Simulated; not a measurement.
This script drives the DFT code, driven from Python.

The script reads `POSCAR_bagageh`:
```text
BaGaGeH
1.0
   4.33440000    0.00000000    0.00000000
  -2.16720000    3.75370051    0.00000000
   0.00000000    0.00000000    5.18950000
Ba Ga Ge H
1 1 1 1
Direct
   0.00000000    0.00000000    0.00000000
   0.66666667    0.33333333    0.54320000
   0.33333333    0.66666667    0.44370000
   0.66666667    0.33333333    0.87300000
```

The script, `bagageh_soc.py`:
```python
'''Levels of BaGaGeH without and with spin-orbit coupling.'''

import dft as az
from ase.io import read

atoms = read('POSCAR_bagageh', format='vasp')
xtal = az.Crystal.from_ase(atoms)

calc = xtal.calculation()
calc = calc.basis(450)
calc = calc.kpoints(6, 6, 4)
calc = calc.functional(az.Functional.LDA)
calc = calc.occupations(az.OccupationsMethod.COLD)
calc = calc.scf(max_iterations=90)
calc = calc.band_table()
for label, variant in (('scalar-relativistic', calc), ('spin-orbit', calc.spin(soc=True))):
    rep = variant.run().report
    zero = rep['band_edges_ev'][0] if rep.get('band_edges_ev') else rep['fermi_energy_ev']
    near = [round(e - zero, 3) for e in rep['eigenvalues_ev'][0] if abs(e - zero) < 4]
    print(label)
    print('  band edges (eV):', [round(e, 3) for e in rep.get('band_edges_ev') or []] or 'none reported')
    print('  levels at k =', rep['kpoints_frac'][0], 'within 4 eV of the zero:', near)
```

It is started by `python bagageh_soc.py`. How long does it take on 1 thread of Arm Neoverse V1, on a shared host, and how much memory does it need?

It took about 46 s, with a peak of 0.81 GiB, for 2 runs of the engine.

Output of `python bagageh_soc.py`:
```text
RunWarning: on these k-points the computed levels leave a gap of 0.2167 eV at the electron count, 2.2 widths of the cold smearing (0.1000 eV); against the step filling of these same bands (every [...]
scalar-relativistic
  band edges (eV): none reported
  levels at k = [0.0, 0.0, 0.0] within 4 eV of the zero: [-1.186, -0.539, -0.539, 0.384, 3.381, 3.381, 3.997]
spin-orbit
  band edges (eV): none reported
  levels at k = [0.0, 0.0, 0.0] within 4 eV of the zero: [-1.241, -1.241, -0.65, -0.65, -0.537, -0.537, 0.329, 0.329, 3.276, 3.276, 3.378, 3.378, 3.933, 3.933]
```
(Warnings from the package without file and line, shortened.)

Cold and Methfessel-Paxton smearing aren't meant for a gap as narrow as their width. The computed bands are complete only to about 2.6 eV above the Fermi level. The starting cell is as deposited in a crystallographic database; the results hold for this polymorph, which needn't be the stable one. Gaps and levels are Kohn-Sham values on a finite set of k-points. With spin-orbit coupling each level holds one electron and, with inversion or at time-reversal points, comes in pairs; a window in energy can cut a split set.
